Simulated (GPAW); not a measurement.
# Mo2C (P-3m1) in GPAW: convergence with smearing width (eV)

Aim: find how far smearing width (eV) must go before the results for Mo2C settle, at r2SCAN. This setting moves, with any that are tied to it; all else stays.

Program: GPAW 26.7.0. These are calculated values, not measurements. Logs are shortened: lines on timing, memory, paths and dates and some standing lists are left out, and cuts for length are marked. The log counts tension as positive stress, the text compression.

**1. Starting point**

The structure is trigonal, space group P-3m1 (No. 164). The conventional cell has a = 3.056 Å, b = 3.056 Å, c = 4.639 Å, α = 90.00°, β = 90.00°, γ = 120.00°. Mo (site symmetry 3m) has 3 C at 2.11 Å as nearest neighbours. C (site symmetry -3m) has 6 Mo at 2.11 Å as nearest neighbours.

The cell comes from a database or a generator and needn't be the stable form of this composition.

**2. With smearing width (eV) 0.5**

File run.py:

```python
from ase.dft.bandgap import bandgap
from ase.io import read, write
from ase.units import GPa
from gpaw import GPAW, PW

atoms = read('Mo2C.xyz')

calc = GPAW(mode=PW(800),
            xc='MGGA_X_R2SCAN+MGGA_C_R2SCAN',
            kpts={'size': (6, 6, 4), 'gamma': True},
            occupations={'name': 'methfessel-paxton', 'width': 0.5},
            nbands=30,
            convergence={'density': 1e-05, 'energy': 1e-05},
            maxiter=100,
            txt='gpaw.txt')
atoms.calc = calc
energy = atoms.get_potential_energy()
forces = atoms.get_forces()
stress = atoms.get_stress()
calc.write('gs.gpw')
write('result.traj', atoms)
print(f'Energy: {energy:.6f} eV')
print('Forces (eV/A):')
print(forces.round(4))
print('Stress (GPa):', (stress / GPa).round(3))
print('Fermi level:', round(calc.get_fermi_level(), 4), 'eV')
print(f'Gap: {bandgap(calc)[0]:.4f} eV, direct: {bandgap(calc, direct=True)[0]:.4f} eV')
```

File Mo2C.xyz:

```xyz
3
Lattice="3.0560497016 0.0000000000 0.0000000000 -1.5280248508 2.6466166768 0.0000000000 0.0000000000 0.0000000000 4.6389568500" Properties=species:S:1:pos:R:3 pbc="T T T"
Mo     1.5280248510      0.8822055588      3.4802918807
Mo    -0.0000000002      1.7644111180      1.1586649693
C      0.0000000000      0.0000000000      2.3194784250
```

Potentials or basis: GPAW PAW data sets (gpaw-data 1.2.1), pw.

On the command line:

```
> OMP_NUM_THREADS=1 python run.py
```

gpaw.txt:

```text
__  _  _
 | _ |_)|_||  |
 |__||  | ||/\| - 26.7.0

Input parameters:
  mode=PW(ecut=800.0),
  convergence={'density': 1e-05, 'energy': 1e-05},
  kpts=MonkhorstPack(size=(6, 6, 4), gamma=True),
  maxiter=100,
  nbands=30,
  occupations=Occupations(name='methfessel-paxton', width=0.5),
  xc=XC(name='MGGA_X_R2SCAN+MGGA_C_R2SCAN')

Diagonalizing LCAO Hamiltonian
Converting LCAO to pw mode

            Mo

       C Mo

Atoms  # Å, Bohr magnetons
|   | symbol |         x |        y |        z |    initial magnetic moments |
|---|--------|-----------|----------|----------|-----------------------------|
| 0 |     Mo |  1.528025 | 0.882206 | 3.480292 | ( 0.0000,  0.0000,  0.0000) |
| 1 |     Mo | -0.000000 | 1.764411 | 1.158665 | ( 0.0000,  0.0000,  0.0000) |
| 2 |      C |  0.000000 | 0.000000 | 2.319478 | ( 0.0000,  0.0000,  0.0000) |

Unit cell  # Å
| periodic |         x |        y |        z |  lengths |     angles |
|----------|-----------|----------|----------|----------|------------|
|      yes |  3.056050 | 0.000000 | 0.000000 | 3.056050 |  90.000000 |
|      yes | -1.528025 | 2.646617 | 0.000000 | 3.056050 |  90.000000 |
|      yes |  0.000000 | 0.000000 | 4.638957 | 4.638957 | 120.000000 |

Number of symmetries: 12
Symmetry operations  # r_c * U_cc + t_c -> r_c
|    | kind |            matrix            |
|----|------|------------------------------|
|  0 |  σ   |  1, 1, 0,  0,-1, 0,  0, 0, 1 |
|  1 |  S6  |  1, 1, 0, -1, 0, 0,  0, 0,-1 |
|  2 |  E   |  1, 0, 0,  0, 1, 0,  0, 0, 1 |
|  3 |  C2  |  1, 0, 0, -1,-1, 0,  0, 0,-1 |
|  4 |  C2  |  0, 1, 0,  1, 0, 0,  0, 0,-1 |
|  5 |  C3  |  0, 1, 0, -1,-1, 0,  0, 0, 1 |
|  6 |  S6  |  0,-1, 0,  1, 1, 0,  0, 0,-1 |
|  7 |  σ   |  0,-1, 0, -1, 0, 0,  0, 0, 1 |
|  8 |  σ   | -1, 0, 0,  1, 1, 0,  0, 0, 1 |
|  9 |  i   | -1, 0, 0,  0,-1, 0,  0, 0,-1 |
| 10 |  C3  | -1,-1, 0,  1, 0, 0,  0, 0, 1 |
| 11 |  C2  | -1,-1, 0,  0, 1, 0,  0, 0,-1 |

BZ-sampling:
  Number of BZ points: 144
  Number of IBZ points: 24

  Monkhorst-Pack size: [6, 6, 4]
  Monkhorst-Pack shift: [0.08333333333333333, 0.08333333333333333, 0.125]

K-points  # in reciprocal-cell coordinates
|     |                                coordinates |     weight |
|-----|--------------------------------------------|------------|
|   0 | (  0.00000000,   0.00000000,   0.00000000) | 0.00694444 |
|   1 | (  0.00000000,   0.00000000,   0.25000000) | 0.01388889 |
|   2 | (  0.00000000,   0.00000000,   0.50000000) | 0.00694444 |
|   3 | (  0.16666667,   0.00000000,  -0.25000000) | 0.04166667 |
|   4 | (  0.16666667,   0.00000000,   0.00000000) | 0.04166667 |
|   5 | (  0.16666667,   0.00000000,   0.25000000) | 0.04166667 |
|   6 | (  0.16666667,   0.00000000,   0.50000000) | 0.04166667 |
|   7 | (  0.33333333,  -0.16666667,   0.00000000) | 0.04166667 |
|   8 | (  0.33333333,  -0.16666667,   0.25000000) | 0.08333333 |
|   9 | (  0.33333333,  -0.16666667,   0.50000000) | 0.04166667 |
| ... |                                            |            |
|  23 | (  0.50000000,   0.50000000,   0.50000000) | 0.02083333 |

Plane wave coefficients: 1944
Cutoff: 800.0 eV

Spin-components: 1 (collinear spins)
Bands:           30
Projectors:      17
Spin-degeneracy: 2
Datatype:        complex128

Parallelization:
  kpt:    1
  domain: 1
  band:   1

Density:
  Valence electrons: 32.0
  Components: 1
  Grid points: [20 20 32]
  Charge: 0.0  # |e|

Potential:
  Grid points: [20 20 32]

species:
  Mo:
    name:    Molybdenum
    Z:       42.0
    valence: 14
    core:    28
    charge:  0.0  # [|e|]
    compensation charges:
      type: gauss
      rc: 0.38  # [Å]
      lmax: 2
    cutoffs:
      filter: 2.16  # [Å]
      core: 1.42  # [Å]
    projectors
    | kind |    occ | energy [eV] | rcut [Å] |
    |------|--------|-------------|----------|
    |   4s |  2.000 |     -64.307 |    1.238 |
    |   5s |  1.000 |      -4.084 |    1.238 |
    |   4p |  6.000 |     -38.491 |    1.296 |
    |   5p |  0.000 |      -1.044 |    1.296 |
    |   4d |  5.000 |      -3.754 |    1.296 |
    |    d |        |      23.458 |    1.296 |

    Using partial waves for Mo as LCAO basis

  C:
    name:    Carbon
    Z:       6.0
    valence: 4
    core:    2
    charge:  0.0  # [|e|]
    compensation charges:
      type: gauss
      rc: 0.20  # [Å]
      lmax: 2
    cutoffs:
      filter: 1.14  # [Å]
      core: 1.14  # [Å]
    projectors
    | kind |    occ | energy [eV] | rcut [Å] |
    |------|--------|-------------|----------|
    |   2s |  2.000 |     -13.751 |    0.635 |
    |   2p |  2.000 |      -5.284 |    0.635 |
    |    s |        |      13.461 |    0.635 |
    |    p |        |      21.927 |    0.635 |
    |    d |        |       0.000 |    0.635 |

    Using partial waves for C as LCAO basis

Reference energy: -221295.773379  # eV

eigensolver:
  PPCG
  Converge bands: occupied
  niter=2

density mixing:
  MSR1-Mixer
  Pratt-step length: 0.05
  Maximum mixing coefficient: 0.75
  Old densities: 10
  SVD Regularization: 0.005
  Good broyden scale: 1.0
  Trust region scale: 1.0
  Backstep threshold: 4.0
  History deletion threshold: 6.0
  Fourier metric: weight=20.0, sigma=0.015

occupation numbers:
  Methfessel-Paxton:
    width: 0.5000  # eV
    order: 0

poisson solver:
  ecut: 6400.0  # eV

xc functional:
  name: MGGA_X_R2SCAN+MGGA_C_R2SCAN with 2 nearest neighbor stencil

convergence criteria:
[... 6 lines left out ...]
|iter     | |      energy | eigst |  dens |
|---------|-|-------------|-------|-------|
|iter:   1| |  -69.474162 | +0.53 |       |
|iter:   2| |  -58.740366 | -1.18 | -0.88 |
|iter:   3| |  -56.210521 | -0.80 | -0.94 |
|iter:   4| |  -56.076010 | -1.65 | -1.53 |
|iter:   5| |  -56.058634 | -2.54 | -1.83 |
|iter:   6| |  -56.068648 | -3.04 | -2.14 |
|iter:   7| |  -56.070406 | -4.11 | -2.59 |
|iter:   8| |  -56.070428 | -5.58 | -3.58 |
|iter:   9| |  -56.070434c| -6.78 | -4.13 |
|iter:  10| |  -56.070436c| -8.03c| -4.83 |
|iter:  11| |  -56.070436c| -8.68c| -5.52c|

Converged in 11 steps
Energy contributions relative to reference atoms: (reference = -221295.773379)

Energy contributions:
  Kinetic:         -28.010790
  Coulomb:          16.272920
  Zero:             -0.639319
  External:          0.000000
  Xc:              -43.609333
  Entropy:          -0.167827
  Spinorbit:         0.000000
  ----------------------------
  Free energy:     -56.154349
  Extrapolated:    -56.070436

dipole moment: (-3.039734, -5.264973, 0.000002)  # |e|*Ang

Fermi level: 13.378
Eigenvalues  # (at kpt = [0.000, 0.000, 0.000])
| band index |      eig [eV] | occ [0-2] |
|------------|---------------|-----------|
|          0 |       -50.287 |     2.000 |
|        ... |               |           |
|         10 |         8.086 |     2.000 |
|         11 |         8.086 |     2.000 |
|         12 |        10.632 |     2.000 |
|         13 |        12.095 |     2.000 |
|         14 |        12.106 |     2.000 |
|         15 |        12.106 |     2.000 |
[... 8 lines left out ...]
|         24 |        25.325 |     0.000 |
|         25 |        28.413 |     0.000 |
|        ... |               |           |
|         29 |        35.013 |     0.000 |

No gap
No difference between direct/indirect transitions

Forces  # eV/Ang
|        x |       y |        z |
|----------|---------|----------|
| -0.00000 | 0.00000 | -0.05102 |  # Mo   0
|  0.00000 | 0.00000 |  0.05102 |  # Mo   1
|  0.00000 | 0.00000 |  0.00000 |  # C    2

Stress tensor  # eV/Ang^3
|        x |        y |         z |
|----------|----------|-----------|
| 0.000871 | 0.000000 |  0.000000 |
| 0.000000 | 0.000871 |  0.000000 |
| 0.000000 | 0.000000 | -0.003148 |

# Writing to gs.gpw (mode='')
```

Wall time 60 s (1 thread of Arm Neoverse V1, shared host); peak memory 0.29 GiB.

Results:

* Free energy: -56.1543 eV
* Pressure: 0.1 GPa
* Largest force: 0.051 eV/Å
* Band gap on the k mesh: none (metal or under the smearing width)

**3. With smearing width (eV) 0.3**

run.py: that of step 2 with these lines changed.

```diff
@@ -10,3 +10,3 @@
             kpts={'size': (6, 6, 4), 'gamma': True},
-            occupations={'name': 'methfessel-paxton', 'width': 0.5},
+            occupations={'name': 'methfessel-paxton', 'width': 0.3},
             nbands=30,
```

Mo2C.xyz is that of step 2.

Potentials or basis: GPAW PAW data sets (gpaw-data 1.2.1), pw.

On the command line:

```
> OMP_NUM_THREADS=1 python run.py
```

It took 61 s on 1 thread of Arm Neoverse V1, shared host; peak memory 0.29 GiB.

Results:

* Free energy: -56.1069 eV
* Pressure: -0.4 GPa
* Largest force: 0.075 eV/Å
* Band gap on the k mesh: none (metal or under the smearing width)

**4. With smearing width (eV) 0.2**

run.py: that of step 3 with these lines changed.

```diff
@@ -10,3 +10,3 @@
             kpts={'size': (6, 6, 4), 'gamma': True},
-            occupations={'name': 'methfessel-paxton', 'width': 0.3},
+            occupations={'name': 'methfessel-paxton', 'width': 0.2},
             nbands=30,
```

Mo2C.xyz is that of step 3.

On the command line:

```
> OMP_NUM_THREADS=1 python run.py
```

Wall time 61 s (1 thread of Arm Neoverse V1, shared host); peak memory 0.29 GiB.

The run converged. Its results:

* Free energy: -56.0949 eV
* Pressure: -0.5 GPa
* Largest force: 0.096 eV/Å
* Band gap on the k mesh: none (metal or under the smearing width)

**5. With smearing width (eV) 0.15**

run.py: that of step 4 with these lines changed.

```diff
@@ -10,3 +10,3 @@
             kpts={'size': (6, 6, 4), 'gamma': True},
-            occupations={'name': 'methfessel-paxton', 'width': 0.2},
+            occupations={'name': 'methfessel-paxton', 'width': 0.15},
             nbands=30,
```

Mo2C.xyz is that of step 4.

On the command line:

```
> OMP_NUM_THREADS=1 python run.py
```

It took 61 s on 1 thread of Arm Neoverse V1, shared host; peak memory 0.29 GiB.

The run converged. Its results:

```
Free energy            : -56.0903 eV
Pressure               : -0.5 GPa
Largest force          : 0.107 eV/Å
Band gap on the k mesh : none (metal or under the smearing width)
```

**6. With smearing width (eV) 0.1**

run.py: that of step 5 with these lines changed.

```diff
@@ -10,3 +10,3 @@
             kpts={'size': (6, 6, 4), 'gamma': True},
-            occupations={'name': 'methfessel-paxton', 'width': 0.15},
+            occupations={'name': 'methfessel-paxton', 'width': 0.1},
             nbands=30,
```

Mo2C.xyz is that of step 5.

Potentials or basis: GPAW PAW data sets (gpaw-data 1.2.1), pw.

On the command line:

```
> OMP_NUM_THREADS=1 python run.py
```

Wall time 60 s (1 thread of Arm Neoverse V1, shared host); peak memory 0.29 GiB.

Results (log left out):

| Quantity | Value |
| --- | --- |
| Free energy | -56.0862 eV |
| Pressure | -0.5 GPa |
| Largest force | 0.115 eV/Å |
| Band gap on the k mesh | none (metal or under the smearing width) |

**7. With smearing width (eV) 0.05**

run.py: that of step 6 with these lines changed.

```diff
@@ -10,3 +10,3 @@
             kpts={'size': (6, 6, 4), 'gamma': True},
-            occupations={'name': 'methfessel-paxton', 'width': 0.1},
+            occupations={'name': 'methfessel-paxton', 'width': 0.05},
             nbands=30,
```

Mo2C.xyz is that of step 6.

On the command line:

```
> OMP_NUM_THREADS=1 python run.py
```

Wall time 61 s (1 thread of Arm Neoverse V1, shared host); peak memory 0.29 GiB.

Results (log left out):

- Free energy: -56.0829 eV
- Pressure: -0.5 GPa
- Largest force: 0.126 eV/Å
- Band gap on the k mesh: none (metal or under the smearing width)

**8. With smearing width (eV) 0.025**

run.py: that of step 7 with these lines changed.

```diff
@@ -10,3 +10,3 @@
             kpts={'size': (6, 6, 4), 'gamma': True},
-            occupations={'name': 'methfessel-paxton', 'width': 0.05},
+            occupations={'name': 'methfessel-paxton', 'width': 0.025},
             nbands=30,
```

Mo2C.xyz is that of step 7.

On the command line:

```
> OMP_NUM_THREADS=1 python run.py
```

It took 61 s on 1 thread of Arm Neoverse V1, shared host; peak memory 0.29 GiB.

Results (log left out):

```yaml
Free_energy: -56.0818 eV
Pressure: -0.5 GPa
Largest_force: 0.126 eV/Å
Band_gap_on_the_k_mesh: none (metal or under the smearing width)
```

**9. With smearing width (eV) 0.01**

run.py: that of step 8 with these lines changed.

```diff
@@ -10,3 +10,3 @@
             kpts={'size': (6, 6, 4), 'gamma': True},
-            occupations={'name': 'methfessel-paxton', 'width': 0.025},
+            occupations={'name': 'methfessel-paxton', 'width': 0.01},
             nbands=30,
```

Mo2C.xyz is that of step 8.

Potentials or basis: GPAW PAW data sets (gpaw-data 1.2.1), pw.

On the command line:

```
> OMP_NUM_THREADS=1 python run.py
```

It took 61 s on 1 thread of Arm Neoverse V1, shared host; peak memory 0.29 GiB.

It converged, with:

| Quantity | Value |
| --- | --- |
| Free energy | -56.0814 eV |
| Pressure | -0.6 GPa |
| Largest force | 0.115 eV/Å |
| Band gap on the k mesh | none (metal or under the smearing width) |

**10. The series at a glance**

| smearing width (eV) | energy less the tightest run, at zero smearing (meV/atom) | pressure (GPa) | largest force (eV/Å) | SCF cycles | CPU time (s) | peak memory (GiB) |
| --- | --- | --- | --- | --- | --- | --- |
| 0.5 | 3.61 | 0.08 | 0.051 | 11 | 60 | 0.29 |
| 0.3 | -1.14 | -0.38 | 0.075 | 11 | 61 | 0.29 |
| 0.2 | -1.27 | -0.46 | 0.096 | 11 | 61 | 0.29 |
| 0.15 | -0.85 | -0.48 | 0.107 | 11 | 61 | 0.29 |
| 0.1 | -0.37 | -0.50 | 0.115 | 11 | 60 | 0.29 |
| 0.05 | -0.10 | -0.53 | 0.126 | 11 | 61 | 0.29 |
| 0.025 | -0.05 | -0.55 | 0.126 | 11 | 61 | 0.29 |
| 0.01 | 0.00 | -0.55 | 0.115 | 11 | 61 | 0.29 |

Against the tightest run, the energy stays within 1 meV/atom from 0.15 on; the pressure stays within 0.1 GPa from 0.2 on. Not settled before the last step: the largest force (to 0.005 eV/Å). Narrower smearing needs a denser k mesh, so at a fixed mesh the narrowest width isn't the most accurate. The tightest run that finished is the yardstick and may itself not be fully converged.

Caveats: all runs use coarse meshes; the PAW data sets were made with another functional, which shifts forces and pressure a little.
